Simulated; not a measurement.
TlCl:

```
CELL_PARAMETERS angstrom
3.83400 0.00000 0.00000
0.00000 3.83400 0.00000
0.00000 0.00000 3.83400
ATOMIC_POSITIONS crystal
Tl 0.00000 0.00000 0.00000
Cl 0.50000 0.50000 0.50000
```

- Program: an electronic-structure code
- Task: relaxation of cell and atoms
- Functional: RPBE
- Dispersion: D3(BJ)
- Potentials or basis: built-in PAW
- Cutoff: 420 eV (not typed: the program's choice for these potentials)
- k mesh: 7 × 7 × 7
- Occupations: fermi-dirac, width 0.05 eV
- Spin: no spin polarisation

At the start: volume 28.18 Å³/atom.

**Question.** Where does the relaxation end?

**Answer.** It ends after 6 steps and the volume is 21.64 Å³/atom (-23.2 %); space group Pm-3m (No. 221, to 0.05 Å).

The path:
```tsv
step	energy change (eV)	largest force (eV/Å)	volume (Å³)
1	0.0000	0.0000	56.36
2	-0.2693	0.0000	49.87
3	-0.4079	0.0000	42.65
4	-0.4092	0.0000	43.50
5	-0.4095	0.0000	43.28
6	-0.4081	0.0000	43.28
```

Final structure:
```
Tl Cl
1.0
     3.51092    0.00000    0.00000
     0.00000    3.51092    0.00000
     0.00000    0.00000    3.51092
Tl Cl
1 1
Direct
  0.00000 0.00000 0.00000
  0.50000 0.50000 0.50000
```

Caveat: the volume moved by over 15 %; the plane-wave basis is chosen anew once the cell has moved, so the energies of steps on either side of that aren't comparable; the volume moved by -23 % from the deposited cell, more than functionals usually miss; the PAW data sets come from PBE, with cores solved anew for the run's functional, which leaves a small shift of forces and pressure.

Run time: the RPBE+D3(BJ) cell relaxation behind this (2 atoms in its input) took 5.8 s (wall time) on 2 threads of Intel Xeon at 2.5 GHz (Skylake/Cascade Lake), with a peak memory of 0.34 GiB. Launch command: `dft run input.yaml --threads 2 --pin off --max-ram 5632MiB --backend cpu --events-out ev --progress --plain --runs-dir out`. The host was shared, and the program was a development build.
